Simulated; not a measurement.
A 6-atom cell of LaSF started from a crystallographic database, relaxed with r2SCAN: the symmetry is P4/nmm (No. 129, tetragonal); a = 4.054 Å, c = 6.972 Å in the conventional setting, 19.10 Å³ an atom. La has 4 F at 2.58 Å and 5 S at 2.94–2.98 Å; S has 5 La at 2.94–2.98 Å; F has 4 La at 2.58 Å. The primitive cell holds 6 atoms in 114.59 Å³. Spin-unpolarised throughout; all numbers are computed.

Computed values: PBE gives a gap of 1.49 eV and PBE0 (25 % exact exchange) 3.11 eV; one over PBE's mean ε∞ is 0.177. HSE06 (4×4×2) gives a least gap of 2.41 eV, direct.

(1) What is the density?

(2) Taking the gap as linear in the share of unscreened exchange, estimate the gap of the hybrid whose share is 1/ε∞.

(3) At what wavelength does absorption set in by HSE06, excitons left aside?

Answers

(1) The cell holds 2 La, 2 S, 2 F: M = 2×138.905 + 2×32.060 + 2×18.998 = 379.93 u in V = 114.59 Å³. ρ = 1.66054 × M/V = 1.66054 × 379.93/114.59 = 5.506 g/cm³, for the static r2SCAN lattice.

(2) The slope is (3.11 − 1.49)/0.25 = 6.48 eV per unit share, so E_g ≈ 1.49 + 6.48 × 0.177 = 2.64 eV. The run with that share gives 2.64 eV (4×4×2 mesh), 0.00 eV from the straight line.

(3) λ = 1239.84 eV nm/E: 514 nm for the least gap. The direct edge lies in the visible range.

The runs are scalar-relativistic, without spin-orbit coupling.

The meshes of the hybrids are coarse, so their gaps aren't converged to the digits shown.

Cost: 8 timed runs behind this (inputs of 6 atoms) took 3.8 to 37 s of wall time each (median 19 s), on 2 threads of AMD EPYC 7R13 (Zen 3), plus one NVIDIA H100 GPU for 4 of the runs. Of these: PBE band structure, 5.9 s on 2 threads; PBE relaxation, 16 s on 2 threads; PBE0 single point, 19 s on one NVIDIA H100 GPU, with 2 threads; r2SCAN relaxation, 37 s on 2 threads. This isn't a like-for-like benchmark. The hosts were shared, and the program was a development build.
